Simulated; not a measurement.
Ni: checking an input

The cell (1 atom) is Ni as a measured crystal structure (space group Fm-3m). Source: COD entry 9012980, which need not be the ambient phase.

The calculation used DFT, PBE, PAW, plane waves, scalar-relativistic.

```yaml
crystal:
  lattice:
    - [0.0, 1.7671, 1.7671]
    - [1.7671, 0.0, 1.7671]
    - [1.7671, 1.7671, 0.0]
  atoms:
    - { symbol: Ni, position: [0.0, 0.0, 0.0], spin: 2.0 }
magnetization:
  spin_polarized: true
hamiltonian:
  xc: pbe
  pseudopotentials: { kind: paw }
basis:
  ecutwfc: 420
kpoints:
  mp_grid: { grid: [13, 13, 13] }
scf:
  occupations: { method: fermi_dirac, width: 0.05 }
  lower_state_search: "off"
  mixing: { betta: 0.3 }
output:
  forces: true
  stress: true
```

A small moment in a metal is sensitive to the mesh and the smearing. With one magnetic atom in the cell its copies can only be parallel; orders in a larger cell may lie lower. Only one magnetic start was run, with no search, so the state need not be the lowest.

The run was started with:
```sh
dft run input.yaml --threads 2 --pin off --max-ram 5120MiB --backend cpu --events-out ev --progress --plain --runs-dir out
```

Machine: 2 threads of Intel(R) Xeon(R) 6975P-C (Granite Rapids), with other jobs on the host.

Problem. Does the program run this input?

Solution. No, it refuses it: YAML parse error: error: line 20 column 13: unknown field `betta`, expected one of algorithm, preconditioner, beta, beta_mag, beta_mag_transverse, tau, ndim, q_tf, eps_inf, rho_ref, vacuum_switching, restart, globalisation, spin_hold, negative_modes [...]

Problem. What has to change?

Solution. The fault: misspelt key scf.mixing.betta. The key is scf.mixing.beta. Without it the same cell converges in 9 iterations, spin-polarised, site moments Ni1 0.67 μB, total 0.63 μB per cell, no gap on the k-mesh.
